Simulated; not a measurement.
The system is GdCu.

```
CELL_PARAMETERS angstrom
3.50200 0.00000 0.00000
0.00000 3.50200 0.00000
0.00000 0.00000 3.50200
ATOMIC_POSITIONS crystal
Gd 0.50000 0.50000 0.50000
Cu 0.00000 0.00000 0.00000
```

Base run:

| Item | Value |
| --- | --- |
| Program | unnamed code |
| Functional | PBE |
| Potentials or basis | built-in PAW |
| Cutoff | 420 eV (not typed: the program's choice for these potentials) |
| k mesh | 8 × 8 × 8 |
| Occupations | fermi-dirac, width 0.05 eV |
| Spin | no spin polarisation |

Its results: band gap on the k mesh none (metal or under the smearing width); pressure -0.9 GPa.

Q: The run is repeated on the same cell with these changes: spin from no spin polarisation to collinear spin, ferrimagnetic start. What comes out?

A: Band gap on the k mesh none (metal or under the smearing width); pressure 0.5 GPa; net moment 7.14 μB per cell; site moments Gd +6.98; Cu +0.01 μB.

Caveats: without U or exact exchange the f levels are misplaced, which can close gaps and shift moments and volumes; spin-orbit coupling is left out, which moves the levels of the heavy elements (some runs).

Timing: of two timed runs behind this (PBE single point; inputs of 2 atoms), the shorter took 1.6 s of wall time and the longer 4 s, on 2 threads of Intel Xeon Platinum 8259CL (Skylake/Cascade Lake). The hosts were shared, and the program was a development build.
